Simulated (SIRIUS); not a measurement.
# SnS2 (Berndtite-2T) in SIRIUS: convergence with smearing width

Input of the first run (smearing width 0.3 eV); the others differ in this setting and in those tied to it:

sirius.json

```json
{
  "control": {
    "processing_unit": "cpu",
    "std_evp_solver_name": "lapack",
    "gen_evp_solver_name": "lapack",
    "verbosity": 2,
    "print_forces": true,
    "ortho_rf": true,
    "use_second_variation": true,
    "rmt_max": 3.0,
    "num_bands_to_print": 24,
    "save_wf": true
  },
  "parameters": {
    "electronic_structure_method": "full_potential_lapwlo",
    "xc_functionals": ["XC_GGA_X_PBE", "XC_GGA_C_PBE"],
    "core_relativity": "dirac",
    "valence_relativity": "iora",
    "num_fv_states": 33,
    "smearing": "fermi_dirac",
    "smearing_width": 0.0110247967,
    "pw_cutoff": 20,
    "gk_cutoff": 3.45,
    "lmax_apw": 10,
    "lmax_rho": 8,
    "lmax_pot": 8,
    "num_mag_dims": 0,
    "auto_rmt": 0,
    "ngridk": [8, 8, 5],
    "shiftk": [0, 0, 0],
    "num_dft_iter": 80,
    "energy_tol": 1e-07,
    "density_tol": 1e-05,
    "use_symmetry": true
  },
  "settings": {"tol_ne": 1e-10},
  "iterative_solver": {"type": "exact"},
  "mixer": {"type": "anderson", "beta": 0.5, "max_history": 8},
  "unit_cell": {
    "lattice_vectors": [[6.8767133675, 0.0, 0.0], [-3.4383566838, 5.9554084709, 0.0], [0.0, 0.0, 11.0889128993]],
    "atom_types": ["S", "Sn"],
    "atom_files": {"S": "S.json", "Sn": "Sn.json"},
    "atoms": {"S": [[0.6666666667, 0.3333333333, 0.75], [0.3333333333, 0.6666666667, 0.25]], "Sn": [[0.0, 0.0, 0.0]]}
  }
}
```

S.json

```json
{
  "name": "sulphur",
  "symbol": "S",
  "number": 16,
  "mass": 32.065,
  "rmin": 1e-06,
  "rmt": 2.26,
  "nrmt": 800,
  "rinf": 13.52,
  "core": "1s",
  "valence": [
    {"basis": [{"enu": -0.06, "dme": 0, "n": 0, "auto": 0}, {"enu": -0.06, "dme": 1, "n": 0, "auto": 0}]},
    {"l": 0, "n": 1, "basis": [{"enu": -0.0966, "dme": 0, "n": 0, "auto": 0}]},
    {"l": 1, "n": 2, "basis": [{"enu": 0.04, "dme": 0, "n": 0, "auto": 0}]},
    {"l": 2, "n": 3, "basis": [{"enu": 0.04, "dme": 0, "n": 0, "auto": 0}]},
    {"l": 3, "n": 4, "basis": [{"enu": 0.04, "dme": 0, "n": 0, "auto": 0}]}
  ],
  "lo": [
    {
      "l": 0,
      "basis": [{"enu": -0.0966, "dme": 0, "n": 0, "auto": 0}, {"enu": -0.0966, "dme": 1, "n": 0, "auto": 0}]
    },
    {
      "l": 0,
      "basis": [{"enu": -0.0966, "dme": 1, "n": 0, "auto": 0}, {"enu": -0.0966, "dme": 2, "n": 0, "auto": 0}]
    },
    {
      "l": 0,
      "basis": [{"enu": -7.4363, "dme": 0, "n": 2, "auto": 1}, {"enu": -7.4363, "dme": 1, "n": 2, "auto": 1}]
    },
    {
      "l": 0,
      "basis": [{"enu": -0.0966, "dme": 0, "n": 0, "auto": 0}, {"enu": 2.2528, "dme": 0, "n": 0, "auto": 0}]
    },
    {"l": 1, "basis": [{"enu": 0.04, "dme": 0, "n": 0, "auto": 0}, {"enu": 0.04, "dme": 1, "n": 0, "auto": 0}]},
    {
      "l": 1,
      "basis": [{"enu": -5.4482, "dme": 0, "n": 2, "auto": 1}, {"enu": -5.4482, "dme": 1, "n": 2, "auto": 1}]
    },
    {
      "l": 1,
      "basis": [{"enu": -5.4482, "dme": 1, "n": 2, "auto": 1}, {"enu": 0.04, "dme": 0, "n": 0, "auto": 0}]
    },
    {"l": 1, "basis": [{"enu": 0.04, "dme": 0, "n": 0, "auto": 0}, {"enu": 3.6425, "dme": 0, "n": 0, "auto": 0}]},
    {"l": 2, "basis": [{"enu": 0.04, "dme": 0, "n": 0, "auto": 0}, {"enu": 0.04, "dme": 1, "n": 0, "auto": 0}]},
    {"l": 2, "basis": [{"enu": 0.04, "dme": 1, "n": 0, "auto": 0}, {"enu": 0.04, "dme": 2, "n": 0, "auto": 0}]},
    {"l": 2, "basis": [{"enu": 0.04, "dme": 0, "n": 0, "auto": 0}, {"enu": 3.0943, "dme": 0, "n": 0, "auto": 0}]},
    {"l": 3, "basis": [{"enu": 0.04, "dme": 0, "n": 0, "auto": 0}, {"enu": 0.04, "dme": 1, "n": 0, "auto": 0}]}
  ],
  "free_atom": [... radial grid and density of the free atom, the start of the SCF ...]
}
```

The input Sn.json:

```json
{
  "name": "tin",
  "symbol": "Sn",
  "number": 50,
  "mass": 118.71,
  "rmin": 1e-06,
  "rmt": 2.5,
  "nrmt": 800,
  "rinf": 17.22,
  "core": "1s2s2p3s3p3d",
  "valence": [
    {"basis": [{"enu": -0.06, "dme": 0, "n": 0, "auto": 0}, {"enu": -0.06, "dme": 1, "n": 0, "auto": 0}]},
    {"l": 0, "n": 1, "basis": [{"enu": -0.037, "dme": 0, "n": 0, "auto": 0}]},
    {"l": 1, "n": 2, "basis": [{"enu": 0.04, "dme": 0, "n": 0, "auto": 0}]},
    {"l": 2, "n": 3, "basis": [{"enu": 0.04, "dme": 0, "n": 0, "auto": 0}]},
    {"l": 3, "n": 4, "basis": [{"enu": 0.04, "dme": 0, "n": 0, "auto": 0}]}
  ],
  "lo": [
    {
      "l": 0,
      "basis": [{"enu": -0.037, "dme": 0, "n": 0, "auto": 0}, {"enu": -0.037, "dme": 1, "n": 0, "auto": 0}]
    },
    {
      "l": 0,
      "basis": [{"enu": -4.7145, "dme": 0, "n": 4, "auto": 1}, {"enu": -4.7145, "dme": 1, "n": 4, "auto": 1}]
    },
    {
      "l": 0,
      "basis": [{"enu": -4.7145, "dme": 1, "n": 4, "auto": 1}, {"enu": -0.037, "dme": 0, "n": 0, "auto": 0}]
    },
    {
      "l": 0,
      "basis": [{"enu": -0.037, "dme": 0, "n": 0, "auto": 0}, {"enu": 2.523, "dme": 0, "n": 0, "auto": 0}]
    },
    {"l": 1, "basis": [{"enu": 0.04, "dme": 0, "n": 0, "auto": 0}, {"enu": 0.04, "dme": 1, "n": 0, "auto": 0}]},
    {
      "l": 1,
      "basis": [{"enu": -3.1043, "dme": 0, "n": 4, "auto": 1}, {"enu": -3.1043, "dme": 1, "n": 4, "auto": 1}]
    },
    {
      "l": 1,
      "basis": [{"enu": -3.1043, "dme": 1, "n": 4, "auto": 1}, {"enu": 0.04, "dme": 0, "n": 0, "auto": 0}]
    },
    {"l": 1, "basis": [{"enu": 0.04, "dme": 0, "n": 0, "auto": 0}, {"enu": 2.984, "dme": 0, "n": 0, "auto": 0}]},
    {"l": 2, "basis": [{"enu": 0.04, "dme": 0, "n": 0, "auto": 0}, {"enu": 0.04, "dme": 1, "n": 0, "auto": 0}]},
    {
      "l": 2,
      "basis": [{"enu": -0.7716, "dme": 0, "n": 4, "auto": 1}, {"enu": -0.7716, "dme": 1, "n": 4, "auto": 1}]
    },
    {
      "l": 2,
      "basis": [{"enu": -0.7716, "dme": 1, "n": 4, "auto": 1}, {"enu": 0.04, "dme": 0, "n": 0, "auto": 0}]
    },
    {"l": 2, "basis": [{"enu": 0.04, "dme": 0, "n": 0, "auto": 0}, {"enu": 3.368, "dme": 0, "n": 0, "auto": 0}]},
    {"l": 3, "basis": [{"enu": 0.04, "dme": 0, "n": 0, "auto": 0}, {"enu": 0.04, "dme": 1, "n": 0, "auto": 0}]},
    {"l": 3, "basis": [{"enu": 0.04, "dme": 0, "n": 0, "auto": 0}, {"enu": 2.824, "dme": 0, "n": 0, "auto": 0}]}
  ],
  "free_atom": [... radial grid and density of the free atom, the start of the SCF ...]
}
```

sirius_start.json

```json
{
  "control": {
    "processing_unit": "cpu",
    "std_evp_solver_name": "lapack",
    "gen_evp_solver_name": "lapack",
    "verbosity": 1,
    "print_forces": false,
    "ortho_rf": true,
    "use_second_variation": true,
    "rmt_max": 3.0,
    "num_bands_to_print": 24,
    "save_wf": false
  },
  "parameters": {
    "electronic_structure_method": "full_potential_lapwlo",
    "xc_functionals": ["XC_LDA_X", "XC_LDA_C_PW"],
    "core_relativity": "dirac",
    "valence_relativity": "iora",
    "num_fv_states": 33,
    "smearing": "fermi_dirac",
    "smearing_width": 0.0055123983,
    "pw_cutoff": 20,
    "gk_cutoff": 2.76,
    "lmax_apw": 10,
    "lmax_rho": 8,
    "lmax_pot": 8,
    "num_mag_dims": 0,
    "auto_rmt": 0,
    "ngridk": [3, 3, 2],
    "shiftk": [0, 0, 0],
    "num_dft_iter": 30,
    "energy_tol": 0.01,
    "density_tol": 0.05,
    "use_symmetry": true
  },
  "settings": {"tol_ne": 1e-10},
  "iterative_solver": {"type": "exact"},
  "mixer": {"type": "anderson", "beta": 0.5, "max_history": 8},
  "unit_cell": {
    "lattice_vectors": [[6.8767133675, 0.0, 0.0], [-3.4383566838, 5.9554084709, 0.0], [0.0, 0.0, 11.0889128993]],
    "atom_types": ["S", "Sn"],
    "atom_files": {"S": "S.json", "Sn": "Sn.json"},
    "atoms": {"S": [[0.6666666667, 0.3333333333, 0.75], [0.3333333333, 0.6666666667, 0.25]], "Sn": [[0.0, 0.0, 0.0]]}
  }
}
```

Potentials or basis: all-electron FP-LAPW, apw+lo standard.

Command:

```bash
$ OMP_NUM_THREADS=1 sirius.scf --input=sirius_start.json --output=start.json
$ OMP_NUM_THREADS=1 sirius.scf --input=sirius.json --output=output.json --task=1
```

Hardware: 1 thread of Arm Neoverse V2, with other jobs on the host.

| smearing width | energy less the tightest run, at zero smearing (meV/atom) | largest force (eV/Å) | gap on the mesh (eV) | SCF cycles | CPU time (s) | peak memory (GiB) |
| --- | --- | --- | --- | --- | --- | --- |
| 0.3 eV | 9.75 | 0.283 | 1.475 | 8 | 100 | 0.62 |
| 0.2 eV | 1.73 | 0.246 | 1.467 | 8 | 100 | 0.62 |
| 0.1 eV | 0.02 | 0.238 | 1.465 | 8 | 100 | 0.62 |
| 0.05 eV | 0.00 | 0.238 | 1.465 | 8 | 100 | 0.62 |
| 0.025 eV | 0.00 | 0.238 | 1.465 | 8 | 100 | 0.62 |
| 0.01 eV | 0.00 | 0.238 | 1.465 | 8 | 100 | 0.62 |

Against the tightest run, the energy stays within 1 meV/atom from 0.1 eV on; the largest force stays within 0.005 eV/Å from 0.1 eV on; the gap on the mesh stays within 0.01 eV from 0.3 eV on. The tightest run that finished is the yardstick and may itself not be fully converged.

Caveat, for the tightest run too: spin-orbit coupling is left out, which moves the levels of the heavy elements; an odd mesh through Γ misses points on the zone boundary, where band edges often lie.
